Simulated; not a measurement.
EuCd2Sb2:

```
Eu Sb Cd
1.0
     4.74392    0.00000    0.00000
    -2.37196    4.10836    0.00000
     0.00000    0.00000    7.70452
Eu Sb Cd
1 2 2
Direct
  0.00000 0.00000 0.00000
  0.33333 0.66667 0.24559
  0.66667 0.33333 0.75441
  0.33333 0.66667 0.63470
  0.66667 0.33333 0.36530
```

The cell is a database's computed one.

Alike in all runs: program unnamed; functional PBEsol; potentials or basis built-in PAW; cutoff 420 eV (not typed: the program's choice for these potentials); k mesh 6 × 6 × 3; occupations fermi-dirac, width 0.05 eV.

Starts and where they ended:

| start | free energy over the lowest (meV/atom) | net moment (μB) | site or absolute moments (μB) | gap |
| --- | --- | --- | --- | --- |
| collinear spin, ferromagnetic start of up to 10.5 μB; fixed moment 10.5 | 733.1 | 10.50 | Eu +7.21; Sb +0.42; Cd +0.21 | - |
| collinear spin, ferromagnetic start of up to 8.8 μB; fixed moment 8.8 | 301.0 | 8.80 | Eu +7.05; Sb +0.21; Cd +0.11 | - |
| collinear spin, ferromagnetic start of up to 7 μB; fixed moment 7 | 0.0 | 7.00 | Eu +6.86; Sb -0.02; Cd +0.00 | - |
| collinear spin, ferromagnetic start of up to 5.2 μB; fixed moment 5.2 | 244.8 | 5.20 | Eu +6.47; Sb -0.17; Cd -0.11 | - |
| collinear spin, ferromagnetic start of up to 3.5 μB; fixed moment 3.5 | 665.1 | 3.50 | Eu +6.15; Sb -0.34; Cd -0.20 | - |
| collinear spin, program default start; fixed moment 0 | 1454.6 | 0.00 | - | - |
| collinear spin, ferromagnetic start of up to 14 μB; fixed moment 14 | 1976.0 | 14.00 | Eu +7.49; Sb +0.86; Cd +0.40 | - |

All polarised runs hold their moment fixed, so the table maps the energy against it. A still lower state may exist.

Caveats: spin-orbit coupling is left out, which moves the levels of the heavy elements; the total moment is fixed, so each spin has its own Fermi level; without U or exact exchange the f levels are misplaced, which can close gaps and shift moments and volumes; a cell with one magnetic atom can't hold antiferromagnetic order, which such compounds often take (some runs).

Run times: 7 timed runs behind this (PBEsol single point; inputs of 5 atoms) needed 11 to 35 s of wall time each (median 20 s), on one thread of Intel Xeon at 2.3 GHz. Launch command: `dft run input.yaml --threads 1 --pin off --max-ram 3584MiB --backend cpu --events-out ev --progress --plain --runs-dir out`. The hosts were shared, and the program was a development build.
